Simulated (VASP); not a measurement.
TaS2:

```xyz
6
Lattice="3.3385 0.0000 0.0000 -1.6693 2.8912 0.0000 0.0000 0.0000 12.5511" Properties=species:S:1:pos:R:3 pbc="T T T"
Ta    0.0000    0.0000    9.4133
Ta    0.0000    0.0000    3.1378
S     0.0000    1.9275    4.6874
S     1.6693    0.9637   10.9630
S     1.6693    0.9637    7.8637
S     0.0000    1.9275    1.5881
```

The cell is a database's computed one.

* Program: VASP 6.6.1
* Task: relaxation of cell and atoms
* Functional: RPBE
* Dispersion: D3
* Potentials or basis: VASP PAW PBE potentials, release 64 (Ta_pv, S)
* Cutoff: 600 eV
* k mesh: 9 × 9 × 3
* Occupations: fermi-dirac, width 0.05 eV
* Spin: no spin polarisation

At the start: pressure 0.8 GPa; volume 20.19 Å³/atom.

Question: Where does the relaxation end?

Answer: Over 11 steps the energy falls by 5.8 meV/atom and the volume is 19.43 Å³/atom (-3.8 %); space group P6_3/mmc (No. 194, to 0.05 Å).

The path:
```tsv
step	energy change (eV)	largest force (eV/Å)	pressure (GPa)	volume (Å³)
1	0.0000	0.3760	0.80	121.15
2	0.0060	0.2518	-2.39	122.93
3	-0.0086	0.0964	-0.57	121.91
4	-0.0131	0.0803	-0.20	121.01
5	-0.0143	0.0682	0.11	120.38
6	-0.0178	0.0637	0.08	120.01
7	-0.0268	0.0498	0.05	118.89
8	-0.0350	0.0207	0.08	116.66
9	-0.0350	0.0184	0.09	116.52
10	-0.0347	0.0496	-0.30	116.73
11	-0.0350	0.0019	-0.01	116.57
```

Final structure:
```yaml
crystal:
  lattice:
    - [3.33336, 0.00000, 0.00000]
    - [-1.66668, 2.88677, 0.00000]
    - [0.00000, 0.00000, 12.11429]
  atoms:
    - { symbol: Ta, position: [0.00000, 0.00000, 0.75000] }
    - { symbol: Ta, position: [0.00000, 0.00000, 0.25000] }
    - { symbol: S, position: [0.33333, 0.66667, 0.37930] }
    - { symbol: S, position: [0.66667, 0.33333, 0.87930] }
    - { symbol: S, position: [0.66667, 0.33333, 0.62070] }
    - { symbol: S, position: [0.33333, 0.66667, 0.12070] }
```

Caveat: the PAW data sets were made with another functional, which shifts forces and pressure a little.

Run time: the RPBE+D3 cell relaxation behind this (6 atoms in its input) took 19 min on one MPI rank of AMD EPYC 7R13 (Zen 3). Command: `mpirun -np 1 vasp_std > vasp.out`. The host was shared with other jobs, which can slow a run.
